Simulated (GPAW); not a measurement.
# Ta2Se (P4/nmm) in GPAW: further runs, part 2 of 2

GPAW 26.7.0.

## Step 3: Equation of state, PBE

Input file run.py:

```python
from ase.eos import EquationOfState
from ase.io import Trajectory
from ase.spacegroup import crystal
from ase.units import GPa
from gpaw import GPAW, PW, setup_paths

setup_paths.insert(0, '.')

# Ta 2c
# Ta 2c
# Se 2c
atoms = crystal(['Ta', 'Ta', 'Se'],
                basis=[[0.0, 0.5, 0.9224],
                       [0.0, 0.5, 0.2447],
                       [0.0, 0.5, 0.6335]],
                spacegroup=129, setting=1,  # P4/nmm
                cellpar=[3.375, 3.375, 9.832, 90.0, 90.0, 90.0],
                primitive_cell=True)

traj = Trajectory('eos.traj', 'w')
volumes, energies = [], []
for x in [0.94, 0.96, 0.98, 1.0, 1.02, 1.04, 1.06]:
    a = atoms.copy()
    a.set_cell(atoms.cell * x**(1 / 3), scale_atoms=True)
    calc = GPAW(mode=PW(600),
                xc='PBE',
                kpts={'size': (5, 5, 2), 'gamma': True},
                occupations={'name': 'fermi-dirac', 'width': 0.05},
                nbands=56,
                convergence={'density': 1e-05, 'energy': 1e-05},
                maxiter=150,
                txt=f'eos-{x:.2f}.txt')
    a.calc = calc
    energies.append(a.get_potential_energy(force_consistent=True))
    volumes.append(a.get_volume())
    p = -a.get_stress()[:3].mean() / GPa
    calc.write(f'eos-{x:.2f}.gpw')
    traj.write(a)
    print(f'{x:.2f} {volumes[-1]:10.4f} A^3 {energies[-1]:14.6f} eV {p:9.3f} GPa', flush=True)

v0, e0, B = EquationOfState(volumes, energies, eos='birchmurnaghan').fit()
print(f'V0 = {v0:.4f} A^3, E0 = {e0:.6f} eV, B0 = {B / GPa:.2f} GPa')
```

Potentials or basis: PAW data sets generated in the run's folder for this functional, pw.

The run is started by

```sh
gpaw-setup -f PBE Se Ta
OMP_NUM_THREADS=1 python run.py
```

What it wrote:

```text
__  _  _
 | _ |_)|_||  |
 |__||  | ||/\| - 26.7.0

Input parameters:
  mode=PW(ecut=600.0),
  convergence={'density': 1e-05, 'energy': 1e-05},
  kpts=MonkhorstPack(size=(5, 5, 2), gamma=True),
  maxiter=150,
  nbands=56,
  occupations=Occupations(name='fermi-dirac', width=0.05),
  xc=XC(name='PBE')

Diagonalizing LCAO Hamiltonian
Converting LCAO to pw mode
   .-------.
  /|       |
 *Ta       |
 | |       |
 | |       |
 |Se Ta    |
 | |       |
 | |       |
 | |       |
 | |       |
 |Ta Se    |
 | |       |
 | .-------.
 |/  Ta   /
 *-------*

Atoms  # Å, Bohr magnetons
|   | symbol |        x |        y |        z |    initial magnetic moments |
|---|--------|----------|----------|----------|-----------------------------|
| 0 |     Ta | 0.000000 | 1.653052 | 8.883902 | ( 0.0000,  0.0000,  0.0000) |
| 1 |     Ta | 1.653052 | 0.000000 | 0.747388 | ( 0.0000,  0.0000,  0.0000) |
| 2 |     Ta | 0.000000 | 1.653052 | 2.356777 | ( 0.0000,  0.0000,  0.0000) |
| 3 |     Ta | 1.653052 | 0.000000 | 7.274514 | ( 0.0000,  0.0000,  0.0000) |
| 4 |     Se | 0.000000 | 1.653052 | 6.101423 | ( 0.0000,  0.0000,  0.0000) |
| 5 |     Se | 1.653052 | 0.000000 | 3.529868 | ( 0.0000,  0.0000,  0.0000) |

Unit cell  # Å
| periodic |        x |        y |        z |  lengths |    angles |
|----------|----------|----------|----------|----------|-----------|
|      yes | 3.306103 | 0.000000 | 0.000000 | 3.306103 | 90.000000 |
|      yes | 0.000000 | 3.306103 | 0.000000 | 3.306103 | 90.000000 |
|      yes | 0.000000 | 0.000000 | 9.631291 | 9.631291 | 90.000000 |

Number of symmetries: 8
Symmetry operations  # r_c * U_cc + t_c -> r_c
|   | kind |            matrix            |
|---|------|------------------------------|
| 0 |  E   |  1, 0, 0,  0, 1, 0,  0, 0, 1 |
| 1 |  σ   |  1, 0, 0,  0,-1, 0,  0, 0, 1 |
| 2 |  C2  |  0, 1, 0,  1, 0, 0,  0, 0,-1 |
| 3 |  S4  |  0, 1, 0, -1, 0, 0,  0, 0,-1 |
| 4 |  S4  |  0,-1, 0,  1, 0, 0,  0, 0,-1 |
| 5 |  C2  |  0,-1, 0, -1, 0, 0,  0, 0,-1 |
| 6 |  σ   | -1, 0, 0,  0, 1, 0,  0, 0, 1 |
| 7 |  C2  | -1, 0, 0,  0,-1, 0,  0, 0, 1 |

BZ-sampling:
  Number of BZ points: 50
  Number of IBZ points: 12

  Monkhorst-Pack size: [5, 5, 2]
  Monkhorst-Pack shift: [0.0, 0.0, 0.25]

K-points  # in reciprocal-cell coordinates
|     |                                coordinates |     weight |
|-----|--------------------------------------------|------------|
|   0 | (  0.00000000,   0.00000000,   0.00000000) | 0.02000000 |
|   1 | (  0.00000000,   0.00000000,   0.50000000) | 0.02000000 |
|   2 | (  0.20000000,   0.00000000,   0.00000000) | 0.08000000 |
|   3 | (  0.20000000,   0.00000000,   0.50000000) | 0.08000000 |
|   4 | (  0.20000000,   0.20000000,   0.00000000) | 0.08000000 |
|   5 | (  0.20000000,   0.20000000,   0.50000000) | 0.08000000 |
|   6 | (  0.40000000,   0.00000000,   0.00000000) | 0.08000000 |
|   7 | (  0.40000000,   0.00000000,   0.50000000) | 0.08000000 |
|   8 | (  0.40000000,   0.20000000,   0.00000000) | 0.16000000 |
|   9 | (  0.40000000,   0.20000000,   0.50000000) | 0.16000000 |
| ... |                                            |            |
|  11 | (  0.40000000,   0.40000000,   0.50000000) | 0.08000000 |

Plane wave coefficients: 3575
Cutoff: 600.0 eV

Spin-components: 1 (collinear spins)
Bands:           56
Projectors:      34
Spin-degeneracy: 2
Datatype:        complex128

Parallelization:
  kpt:    1
  domain: 1
  band:   1

Density:
  Valence electrons: 64.0
  Components: 1
  Grid points: [20 20 56]
  Charge: 0.0  # |e|

Potential:
  Grid points: [20 20 56]

species:
  Ta:
    name:    Tantalum
    Z:       73.0
    valence: 13
    core:    60
    charge:  0.0  # [|e|]
    compensation charges:
      type: gauss
      rc: 0.42  # [Å]
      lmax: 2
    cutoffs:
      filter: 2.36  # [Å]
      core: 3.45  # [Å]
    projectors
    | kind |    occ | energy [eV] | rcut [Å] |
    |------|--------|-------------|----------|
    |   5s |  2.000 |     -72.790 |    1.365 |
    |   6s |  2.000 |      -5.429 |    1.365 |
    |   5p |  6.000 |     -39.427 |    1.349 |
    |   6p |  0.000 |      -1.396 |    1.349 |
    |   5d |  3.000 |      -3.603 |    1.307 |
    |    d |        |      23.609 |    1.307 |

    Using partial waves for Ta as LCAO basis

  Se:
    name:    Selenium
    Z:       34.0
    valence: 6
    core:    28
    charge:  0.0  # [|e|]
    compensation charges:
      type: gauss
      rc: 0.27  # [Å]
      lmax: 2
    cutoffs:
      filter: 1.77  # [Å]
      core: 2.67  # [Å]
    projectors
    | kind |    occ | energy [eV] | rcut [Å] |
    |------|--------|-------------|----------|
    |   4s |  2.000 |     -17.277 |    0.847 |
    |   4p |  4.000 |      -6.512 |    1.005 |
    |    s |        |       9.934 |    0.847 |
    |    p |        |      20.699 |    1.005 |
    |    d |        |       0.000 |    0.847 |

    Using partial waves for Se as LCAO basis

Reference energy: -1828896.841212  # eV

eigensolver:
  PPCG
  Converge bands: occupied
  niter=2

density mixing:
  MSR1-Mixer
  Pratt-step length: 0.05
  Maximum mixing coefficient: 0.75
  Old densities: 10
  SVD Regularization: 0.005
  Good broyden scale: 1.0
  Trust region scale: 1.0
  Backstep threshold: 4.0
  History deletion threshold: 6.0
  Fourier metric: weight=20.0, sigma=0.015

occupation numbers:
  Fermi-Dirac:
    width: 0.0500  # eV

poisson solver:
  ecut: 4800.0  # eV

xc functional:
  name: PBE with 2 nearest neighbor stencil

convergence criteria:
- Maximum integral of absolute [dens]ity change: 1e-05 electrons / valence electron
- Maximum [total energy] change in last 3 cyles: 1e-05 eV / valence electron
- Maximum integral of absolute [eigenst]ate change: 4e-08 eV^2 / valence electron
maximum number of iterations: 150

SCF iterations
|iter     | |      energy | eigst |  dens |
|---------|-|-------------|-------|-------|
|iter:   1| |  -52.015388 | +0.24 |       |
|iter:   2| |  -49.839894 | -1.75 | -1.12 |
|iter:   3| |  -48.988352 | -1.64 | -1.26 |
|iter:   4| |  -48.915098 | -2.06 | -1.43 |
|iter:   5| |  -48.749108 | -1.96 | -1.59 |
|iter:   6| |  -48.756118 | -3.42 | -2.16 |
|iter:   7| |  -48.754198 | -3.93 | -2.37 |
|iter:   8| |  -48.753872 | -4.74 | -2.90 |
|iter:   9| |  -48.753879c| -6.09 | -3.58 |
|iter:  10| |  -48.753879c| -7.04 | -4.11 |
|iter:  11| |  -48.753879c| -7.91c| -4.58 |
|iter:  12| |  -48.753879c| -8.68c| -5.20c|

Converged in 12 steps
Energy contributions relative to reference atoms: (reference = -1828896.841212)

Energy contributions:
  Kinetic:          90.649343
  Coulomb:         -84.010561
  Zero:             -1.055773
  External:          0.000000
  Xc:              -54.323632
  Entropy:          -0.026512
  Spinorbit:         0.000000
  ----------------------------
  Free energy:     -48.767135
  Extrapolated:    -48.753879

dipole moment: (-35.861919, -35.861919, 0.000045)  # |e|*Ang

Fermi level: 12.389
Eigenvalues  # (at kpt = [0.000, 0.000, 0.000])
| band index |      eig [eV] | occ [0-2] |
|------------|---------------|-----------|
|          0 |       -55.793 |     2.000 |
|        ... |               |           |
|         22 |         8.082 |     2.000 |
|         23 |         8.762 |     2.000 |
|         24 |         9.039 |     2.000 |
|         25 |         9.039 |     2.000 |
|         26 |         9.638 |     2.000 |
|         27 |         9.638 |     2.000 |
[... 8 lines left out ...]
|         36 |        14.120 |     0.000 |
|         37 |        14.399 |     0.000 |
|        ... |               |           |
|         55 |        25.780 |     0.000 |

No gap
No difference between direct/indirect transitions

Stress tensor  # eV/Ang^3
|         x |         y |         z |
|-----------|-----------|-----------|
| -0.102998 |  0.000000 |  0.000000 |
|  0.000000 | -0.102998 |  0.000000 |
|  0.000000 |  0.000000 | -0.089564 |

# Writing to eos-0.94.gpw (mode='')
```

Hardware: 1 thread of Arm Neoverse V1, shared host.

What came out:

```
Equilibrium volume                        : 19.02 Å³/atom
Bulk modulus at fixed shape and positions : 165 GPa
Pressure derivative of the bulk modulus   : 4.2
```

Energy against volume, from the lowest point:
```
volume (Å³/atom)  energy (meV/atom)
          17.546              67.88
          17.919              36.54
          18.292              15.43
          18.665               3.55
          19.039               0.00
          19.412               3.96
          19.785              14.71
```

Caveat: the k mesh is coarse (spacing up to 0.37 Å⁻¹), so the values aren't converged; the cell was scaled at fixed shape and fractional positions, which overstates the stiffness of a crystal with free parameters, most of all of layers and chains. Spin-orbit coupling is left out, which matters for the levels of Ta.

## Step 4: Band structure, LDA, spin-orbit coupling, no magnetisation

Input file run.py:

```python
import numpy as np
from ase.dft.bandgap import bandgap
from ase.io import write
from ase.spacegroup import crystal
from ase.units import GPa
from gpaw import GPAW, PW
from gpaw.spinorbit import soc_eigenstates

# Ta 2c
# Ta 2c
# Se 2c
atoms = crystal(['Ta', 'Ta', 'Se'],
                basis=[[0.0, 0.5, 0.9224],
                       [0.0, 0.5, 0.2447],
                       [0.0, 0.5, 0.6335]],
                spacegroup=129, setting=1,  # P4/nmm
                cellpar=[3.375, 3.375, 9.832, 90.0, 90.0, 90.0],
                primitive_cell=True)

calc = GPAW(mode=PW(600),
            xc='LDA',
            kpts={'size': (5, 5, 2), 'gamma': True},
            occupations={'name': 'fermi-dirac', 'width': 0.05},
            nbands=56,
            convergence={'density': 1e-05, 'energy': 1e-05},
            maxiter=150,
            txt='gpaw.txt')
atoms.calc = calc
energy = atoms.get_potential_energy()
forces = atoms.get_forces()
stress = atoms.get_stress()
calc.write('gs.gpw')
write('result.traj', atoms)
print(f'Energy: {energy:.6f} eV')
print('Forces (eV/A):')
print(forces.round(4))
print('Stress (GPa):', (stress / GPa).round(3))
print('Fermi level:', round(calc.get_fermi_level(), 4), 'eV')
print(f'Gap: {bandgap(calc)[0]:.4f} eV, direct: {bandgap(calc, direct=True)[0]:.4f} eV')

path = atoms.cell.bandpath('GXMGZRAZ,XR,MA', npoints=80, eps=1e-4)
bs_calc = calc.fixed_density(kpts=path, symmetry='off', nbands=82,
                             convergence={'bands': 'CBM+6.0', 'eigenstates': 1e-6}, txt='bands.txt')
bs = bs_calc.band_structure()
bs.write('bs.json')
print(f'Gap on the path: {bandgap(bs_calc)[0]:.4f} eV')

soc = soc_eigenstates(bs_calc, theta=0, phi=0)
np.savetxt('soc_bands.dat', soc.eigenvalues(), fmt='%.4f')
mesh = soc_eigenstates('gs.gpw', theta=0, phi=0)
np.savetxt('soc_mesh.dat', mesh.eigenvalues(), fmt='%.4f')
print('Fermi level with spin-orbit coupling:', round(mesh.fermi_level, 4), 'eV')
```

Potentials or basis: the program's PAW data sets (release 1.2.1) made for this functional, pw.

The run is started by

```sh
OMP_NUM_THREADS=1 python run.py
```

It converged, with:

```
Free energy             : -54.9925 eV
Pressure                : -6.8 GPa
Largest force           : 0.409 eV/Å
Band gap along the path : none (metal or under the smearing width)
```

Forces in eV/Å, atoms in the order of the input:
```
Ta   0.000  0.000  0.201
Ta   0.000  0.000 -0.201
Ta   0.000  0.000 -0.174
Ta   0.000  0.000  0.174
Se   0.000  0.000  0.409
Se   0.000  0.000 -0.409
```

Stress tensor (GPa, compression positive):
```
-6.95  0.00  0.00
 0.00 -6.95  0.00
 0.00  0.00 -6.53
```

Levels at the corners of the path, in eV from the Fermi level:
| point | band 60 | band 61 | band 62 | band 63 | band 64 | band 65 | band 66 | band 67 | band 68 | band 69 |
| --- | --- | --- | --- | --- | --- | --- | --- | --- | --- | --- |
| Γ | -0.25 | -0.04 | -0.04 | 0.11 | 0.11 | 0.36 | 0.36 | 0.54 | 0.54 | 0.81 |
| X | -1.40 | -1.10 | -1.10 | -1.10 | -1.10 | 0.56 | 0.56 | 0.56 | 0.56 | 1.25 |
| M | -1.79 | -0.24 | -0.24 | -0.24 | -0.24 | 1.30 | 1.30 | 1.30 | 1.30 | 2.64 |
| Γ | -0.25 | -0.04 | -0.04 | 0.11 | 0.11 | 0.36 | 0.36 | 0.54 | 0.54 | 0.81 |
| Z | -0.25 | -0.05 | -0.05 | 0.09 | 0.09 | 0.36 | 0.36 | 0.52 | 0.52 | 0.80 |
| R | -1.45 | -0.97 | -0.97 | -0.97 | -0.97 | 0.74 | 0.74 | 0.74 | 0.74 | 1.48 |
| A | -1.79 | -0.21 | -0.21 | -0.21 | -0.21 | 0.75 | 0.75 | 0.75 | 0.75 | 2.77 |
| Z | -0.25 | -0.05 | -0.05 | 0.09 | 0.09 | 0.36 | 0.36 | 0.52 | 0.52 | 0.80 |
| X | -1.40 | -1.10 | -1.10 | -1.10 | -1.10 | 0.56 | 0.56 | 0.56 | 0.56 | 1.25 |
| R | -1.45 | -0.97 | -0.97 | -0.97 | -0.97 | 0.74 | 0.74 | 0.74 | 0.74 | 1.48 |
| M | -1.79 | -0.24 | -0.24 | -0.24 | -0.24 | 1.30 | 1.30 | 1.30 | 1.30 | 2.64 |
| A | -1.79 | -0.21 | -0.21 | -0.21 | -0.21 | 0.75 | 0.75 | 0.75 | 0.75 | 2.77 |

Caveat: the k mesh is coarse (spacing up to 0.37 Å⁻¹), so the values aren't converged; spin-orbit coupling was added after a scalar SCF, so levels and gaps hold it while energy, forces, pressure and moments don't; this program's spin-orbit splittings come out too wide for heavy elements.

## Step 5: The runs side by side

| task | level | potentials or basis | spin | band path | band points | spin axis theta (degrees) | spin axis phi (degrees) | soc after scf | largest force (eV/Å) |
| --- | --- | --- | --- | --- | --- | --- | --- | --- | --- |
| band structure | optPBE-vdW | GPAW PAW data sets (gpaw-data 1.2.1), pw | SOC, no magnetisation | GXMGZRAZ,XR,MA | 100 | 0 | 0 | second variation | 0.32 |
| equation of state | PBE | PAW data sets generated in the run's folder for this functional, pw | off | - | - | - | - | - | - |
| band structure | LDA | the program's PAW data sets (release 1.2.1) made for this functional, pw | SOC, no magnetisation | GXMGZRAZ,XR,MA | 80 | 0 | 0 | second variation | 0.41 |

Alike in all rows: cell as given; k mesh 5 × 5 × 2; cutoff (eV) 600; smearing fermi-dirac 0.05 eV; the mesh is coarse, so values aren't converged.

Caveats: all runs use coarse meshes; spin-orbit coupling was added after a scalar SCF, so levels and gaps hold it while energy, forces, pressure and moments don't (some runs); this program's spin-orbit splittings come out too wide for heavy elements (some runs); the PAW data sets were made with another functional, which shifts forces and pressure a little (some runs); the cell was scaled at fixed shape and fractional positions, which overstates the stiffness of a crystal with free parameters, most of all of layers and chains (some runs).

Absolute energies hang on the potentials; compare differences alone.
